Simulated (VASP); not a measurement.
Runs of VASP 6.6.1 on HfS2. Symmetry: P-3m1, No. 164, trigonal system. The conventional cell has a = 3.640 Å, b = 3.640 Å, c = 6.056 Å, α = 90.00°, β = 90.00°, γ = 120.00°. Hf (site symmetry -3m) has 6 S at 2.54 Å as nearest neighbours. Around S (site symmetry 3m) lie 3 Hf at 2.54 Å. The cell is a database's computed one.

```csv
task,level,potentials or basis,spin,cell,k mesh,cutoff (eV),smearing,optimiser,grid for exact exchange (PRECFOCK),exchange at q = 0,other keys,mesh quality,gap on the mesh (eV),pressure (GPa),largest force (eV/Å)
density of states,MS2,"VASP PAW PBE potentials, release 64 (Hf_pv, S)",off,as given,8 × 8 × 5,520,tetrahedron,-,-,-,EDIFF = 1e-05,not flagged,1.40,-0.7,0.05
relaxation of cell and atoms,LDA,"VASP PAW LDA potentials, release 64 (Hf_pv, S)",off,relaxed from: volume scaled by 0.96,8 × 8 × 5,600,fermi-dirac 0.05 eV,FIRE,-,-,-,not flagged,0.64,0.1,0.01
density of states,B3LYP,"VASP PAW PBE potentials, release 64 (Hf_pv, S)",off,volume scaled by 1.08,3 × 3 × 2,520,gaussian 0.02 eV,-,Fast,truncated,k = 3 × 3 × 2,coarse,2.70,-3.5,0.86
single point,PBE,"VASP PAW PBE potentials, release 64 (Hf, S)",off,as given,8 × 8 × 5,500,gaussian 0.02 eV,-,-,-,-,not flagged,(b),0.9,0.12
dielectric tensor,BEEF-vdW,"VASP PAW PBE potentials, release 64 (Hf_pv, S)",off,as given,8 × 8 × 5,520,fermi-dirac 0.02 eV,-,-,-,-,not flagged,(a),-,-
```

Q: Fill in the values left out.

A: (a) 1.32; (b) 1.20.

Caveats: some runs use coarse meshes; spin-orbit coupling is left out, which moves the levels of the heavy elements; an odd mesh through Γ misses points on the zone boundary, where band edges often lie; the PAW data sets were made with another functional, which shifts forces and pressure a little (some runs); this functional lacks dispersion, which binds the layers, so the pressure and a relaxed spacing across them are unreliable (some runs).

A k mesh can miss the band edges, and the runs leave out spin-orbit coupling on Hf.

The runs don't all hold the same shells in valence.

Run times: 5 timed runs behind this (inputs of 3 atoms) needed 50 s to 24 min of wall time each (median 4.5 min), on one MPI rank of Intel Xeon Platinum 8488C (Sapphire Rapids). For example: PBE single point, 50 s; LDA cell relaxation, 23 min. Launch command of the longest: `mpirun -np 1 vasp_std > vasp.out`. This isn't a like-for-like benchmark. The hosts were shared with other jobs.
